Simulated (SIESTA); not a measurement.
Here is a SIESTA 5.4.2 calculation.

Fe2O3.fdf

```
SystemName                      Hematite
SystemLabel                     Fe2O3
NumberOfSpecies                 2
NumberOfAtoms                   10
%block ChemicalSpeciesLabel
  1  26 Fe
  2   8 O
%endblock ChemicalSpeciesLabel

LatticeConstant                 1.0 Ang
%block LatticeVectors
     2.5190000000     1.4543453281     4.5906666667
    -2.5190000000     1.4543453281     4.5906666667
     0.0000000000    -2.9086906562     4.5906666667
%endblock LatticeVectors
AtomicCoordinatesFormat         Fractional
%block AtomicCoordinatesAndAtomicSpecies
     0.3553000000     0.3553000000     0.3553000000  1  Fe
     0.1447000000     0.1447000000     0.1447000000  1  Fe
     0.6447000000     0.6447000000     0.6447000000  1  Fe
     0.8553000000     0.8553000000     0.8553000000  1  Fe
     0.5559000000     0.2500000000     0.9441000000  2  O
     0.2500000000     0.9441000000     0.5559000000  2  O
     0.9441000000     0.5559000000     0.2500000000  2  O
     0.4441000000     0.7500000000     0.0559000000  2  O
     0.7500000000     0.0559000000     0.4441000000  2  O
     0.0559000000     0.4441000000     0.7500000000  2  O
%endblock AtomicCoordinatesAndAtomicSpecies

%block kgrid.MonkhorstPack
    5   0   0  0.0
    0   5   0  0.0
    0   0   5  0.0
%endblock kgrid.MonkhorstPack
XC.Functional                   GGA
XC.Authors                      PBE
PAO.BasisSize                   DZP
PAO.EnergyShift                 0.003 Ry
Mesh.Cutoff                     800 Ry
Spin                            polarized
%block DM.InitSpin
    1   3.000
    2   3.000
    3   3.000
    4   3.000
    5   0.000
    6   0.000
    7   0.000
    8   0.000
    9   0.000
   10   0.000
%endblock DM.InitSpin
OccupationFunction              FD
ElectronicTemperature           0.05 eV
MaxSCFIterations                200
SCF.MustConverge                false
SCF.Mixer.Method                Pulay
SCF.Mixer.Weight                0.1
SCF.Mixer.History               10
SCF.DM.Tolerance                5.0e-05
SCF.H.Tolerance                 1.0e-03 eV
WriteForces                     true
Charge.Mulliken                 end
BandLinesScale                  ReciprocalLatticeVectors
%block BandLines
    1    0.000000   0.000000   0.000000  \Gamma
   11    0.500000   0.000000   0.000000  L
    9    0.500000   0.233577  -0.233577  B1
    1    0.766423   0.500000   0.233577  B
   10    0.500000   0.500000   0.500000  Z
   10    0.000000   0.000000   0.000000  \Gamma
   14    0.366788   0.000000  -0.366788  X
    1    0.633212   0.366788   0.000000  Q
    5    0.500000   0.500000   0.000000  F
    4    0.633212   0.633212   0.233577  P1
    9    0.500000   0.500000   0.500000  Z
    1    0.500000   0.000000   0.000000  L
    7    0.766423   0.366788   0.366788  P
%endblock BandLines
%block PAO.Basis
  Fe 5
  n=3 0 2
    2.620 0.000
  n=4 0 2
    6.762 0.000
  n=3 1 2
    2.949 0.000
  n=4 1 1
    6.762
  n=3 2 2
    4.849 0.000
%endblock PAO.Basis
```

Potentials or basis: SG15 1.2 (PBE files) or PseudoDojo by element, DZP (energy shift 0.003 Ry; two zetas on semicore shells).

Run with:

```console
$ siesta Fe2O3.fdf > Fe2O3.out 2>&1
```

Q: What does it give for the largest force?

A: 0.609 eV/Å.

Q: Predict the pressure.

A: 2.4 GPa.

Stress tensor (GPa, compression positive):
```
3.07 0.00 0.00
0.00 3.07 0.00
0.00 0.00 1.01
```

Caveat: the basis of atomic orbitals isn't converged, which shifts pressures, moduli and gaps; only a ferromagnetic start was run, and an antiferromagnetic order may lie lower in energy.

Cost: the PBE band structure behind this (10 atoms in its input) took 3.9 min of wall time on one thread of Intel Xeon 6975P-C (Granite Rapids). The host was shared, so the time is rough.
